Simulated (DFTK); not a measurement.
Runs of DFTK 0.8.2 on PbO (Litharge). The structure is tetragonal, space group P4/nmm (No. 129). Conventional cell: a = 3.990 Å, b = 3.990 Å, c = 5.010 Å, α = 90.00°, β = 90.00°, γ = 90.00°. Around Pb (site symmetry 4mm) lie 4 O at 2.33 Å. O (site symmetry -4m2) has 4 Pb at 2.33 Å as nearest neighbours. 

```csv
task,level,potentials or basis,cell,k mesh,cutoff (eV),gap on the mesh (eV),pressure (GPa),largest force (eV/Å)
band structure,BJ06,SG15 1.2 (PBE),as given,5 × 5 × 4,1225,1.72,-,-
single point,PBEsol,dojo.nc.sr.pbesol.v0_4_1.standard.upf (PBEsol),"atoms moved at random, drawn with an rms of 0.05 Å",7 × 7 × 6,1143,1.30,-0.7,0.48
band structure,PBEsol,SG15 1.2 (PBE),as given,5 × 5 × 4,1225,-,-0.5,0.26
band structure,AM05,SG15 1.2 (PBE),as given,5 × 5 × 4,1225,-,0.3,(a)
band structure,LDA,SG15 1.2 (PBE),as given,5 × 5 × 4,1225,-,(b),0.48
```

Alike in all rows: no spin polarisation; smearing fermi-dirac 0.05 eV.

Problem. Estimate the missing entries.

Solution. (a) 0.29; (b) -3.1.

Caveats: the potentials were made for another functional, which shifts forces and pressure (some runs); spin-orbit coupling is left out, which moves the levels of the heavy elements (some runs); spin-orbit coupling is left out, which as a rule narrows the gap of such compounds by several tenths of an eV (some runs); the program leaves the constant c of mgga_x_tb09 at 1, so the potential is Becke-Johnson's (BJ06) and not Tran and Blaha's, with levels but no total energy (some runs); the mesh misses the band edges, which the band path finds closer together (some runs); an odd mesh through Γ misses points on the zone boundary, where band edges often lie (some runs).

A k mesh can miss the band edges, and the runs leave out spin-orbit coupling on Pb.

Time and hardware: 5 timed runs behind this (inputs of 4 atoms) took 3.4 to 22 min of wall time each (median 3.8 min), on one thread of AMD EPYC 9R45 (Zen 5) or Intel Xeon 6975P-C (Granite Rapids). For example: LDA band structure, 3.4 min; AM05 band structure, 3.7 min; PBEsol band structure, 3.8 min; PBEsol single point, 22 min. Launch command: `julia --threads=1 run.jl`. The times give a sense of scale, and aren't a controlled comparison. The hosts were shared with other jobs, which can slow a run.
